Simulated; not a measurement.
Debugging a ranking of polymorphs by energy of 2 structures of ZrH (the Python package of the program (0.2.0)).

The script reads `zrh_i_4m2.extxyz`:
```text
2
Lattice="-1.643908 1.643908 2.504399 1.643908 -1.643908 2.504399 1.643908 1.643908 -2.504399" Properties=species:S:1:pos:R:3 pbc="T T T"
Zr    0.00000000    0.00000000    0.00000000
H    -0.00000000    1.64390800    1.25219950
```

Input file `zrh_p4_2_mmc.xyz`:
```text
4
Lattice="3.2427917 0.0 0.0 0.0 3.2427917 0.0 0.0 0.0 4.948" Properties=species:S:1:pos:R:3 pbc="T T T"
Zr    0.00000000    1.62139585    0.00000000
Zr    1.62139585    0.00000000    2.47400000
H     0.00000000    0.00000000    3.71100000
H     0.00000000    0.00000000    1.23700000
```

The script, `zrh.py`:
```python
# -*- coding: utf-8 -*-
"""Relative energies of ZrH phases, after relaxing cells and atoms."""

import warnings

import dft as az
import numpy as np
import pandas as pd
import spglib


def run_phase(name, crystal):
    calc = (
        crystal.calculation()
        .functional("pbesol")
        .basis(21 * az.Ha)
        .kpoints(spacing=0.33)
        .occupations("fermi_dirac", width=0.1)
        .stress()
        .band_table()
    )
    calc = calc.relax(force_tolerance=0.02, max_steps=30, cell=True)
    return calc.run(threads=1)


def space_group(outcome):
    sites = outcome.report["lattice"]["sites"]
    kinds = sorted({site["symbol"] for site in sites})
    cell = (outcome.lattice.cell_ang, [site["position_frac"] for site in sites], [kinds.index(site["symbol"]) for site in sites])
    return spglib.get_spacegroup(cell, symprec=0.01)


def volume_per_atom(outcome):
    return abs(np.linalg.det(outcome.lattice.cell_ang)) / len(outcome.lattice.sites)


def pressure_gpa(outcome):
    return float(np.trace(outcome.report["stress_gpa"]) / 3)

warnings.simplefilter("ignore", az.DeckWarning)

phases = {}
i_4m2 = az.Crystal.from_extxyz("zrh_i_4m2.extxyz")
phases["I-4m2"] = i_4m2
p4_2_mmc = az.Crystal.from_extxyz("zrh_p4_2_mmc.xyz")
phases["P4_2/mmc"] = p4_2_mmc

done = {}
for name, crystal in phases.items():
    try:
        done[name] = run_phase(name, crystal)
    except az.NonConvergedError as error:
        print(name, "did not converge:", str(error)[:120])

energy = {name: o.report["energy_sigma0_ev"] for name, o in done.items()}
lowest = min(energy.values())
rows = [(name, len(o.lattice.sites), 1000 * (energy[name] - lowest), space_group(o), volume_per_atom(o), pressure_gpa(o)) for name, o in done.items()]
rows.sort(key=lambda row: row[2])
print(pd.DataFrame(rows, columns=["phase", "atoms", "dE (meV/atom)", "space group", "V (A^3/atom)", "P (GPa)"]).round(4).to_string(index=False))
```

```console
$ python zrh.py
   phase  atoms  dE (meV/atom)    space group  V (A^3/atom)  P (GPa)
P4_2/mmc      4         0.0000 P4_2/mmc (131)       12.6942   0.0051
   I-4m2      2   4145444.6234    I-4m2 (119)       13.0239   0.0047
```

No error stopped it. What is wrong with the input all the same?

The fault: energies of cells with unlike numbers of atoms are compared without dividing by the count. The change:

```diff
--- before
+++ after
@@ -54,3 +54,3 @@
 
-energy = {name: o.report["energy_sigma0_ev"] for name, o in done.items()}
+energy = {name: o.report["energy_sigma0_ev"] / len(o.lattice.sites) for name, o in done.items()}
 lowest = min(energy.values())
```

After the fix:

`python zrh.py` gives:
```text
   phase  atoms  dE (meV/atom)    space group  V (A^3/atom)  P (GPa)
P4_2/mmc      4         0.0000 P4_2/mmc (131)       12.6942   0.0051
   I-4m2      2       102.9765    I-4m2 (119)       13.0239   0.0047
```

The run is spin-unpolarised. For the metals among these phases the mesh is modest: differences between phases can be off by up to 40 meV an atom. Pressure is positive in compression. The cells come from databases of deposited and of computed structures, and not all need be stable phases. The ranking holds among these structures alone, at zero temperature; the ground state may be another structure. Differences under about 40 meV an atom lie within the error of mesh and functional. It ran for 29 s on 1 thread of Arm Neoverse V2 (shared host), peak memory 0.51 GiB.

(A comment or docstring line of the script was reworded after the run, the code is as it ran; lines on the test bed's own set-up are left out of the output.)
